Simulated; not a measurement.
# Which way does CaS + MgSe ⇌ CaSe + MgS run?

Plane-wave DFT with scalar-relativistic PAW potentials, cutoff 420 eV, Γ-centred meshes chosen by cell and gap, Gaussian smearing with energies taken to zero width. Every cell was relaxed (cell and atoms) in a run of its own, within the symmetry of its start. Functional: PBE.

Total energies hold large constants for each element; a whole number of eV per atom of each element is taken off below, which cancels in a balanced reaction.

```tsv
compound	lowest structure computed	structures tried	V (Å³/atom)	gap on mesh (eV)	E (eV per formula unit, common shift removed)
CaS	Fm-3m	4	23.29	2.38	-4.2621
MgSe	P6_3mc	5	26.92	2.56	-2.4025
CaSe	Fm-3m	4	26.44	2.08	-4.0030
MgS	Fm-3m	3	17.88	2.76	-2.7488
```

Question: Work out the reaction energy at 0 K.

Answer: ΔE = E(CaSe) + E(MgS) − E(CaS) − E(MgSe) = -0.087 eV, or -8.4 kJ per mole of reaction (-21.8 meV/atom). The right side is lower: Ca takes Se and Mg takes S. The smaller cation ends with the smaller anion, the pairing that gives the greater sum of ionic lattice energies, which go as 1/(r₊ + r₋). All four are computed as solids; where they are solids at ordinary conditions entropy changes little. A lower structure that wasn't tried would shift the value, and mixed crystals may lie lower than either side. This functional puts MgSe lowest in P6_3mc, which isn't its usual phase at room temperature.

Time and hardware: 4 timed runs behind this (PBE cell relaxation; inputs of 2 to 4 atoms) took 1.4 to 31 s of wall time each, on 1 to 4 threads of various Arm Neoverse and Intel Xeon processors. Launch command of the longest: `dft run input.yaml --threads 1 --pin off --max-ram 2560MiB --backend cpu --events-out ev --progress --plain --runs-dir out`. The hosts were shared, so the times are rough. The program was a development build.
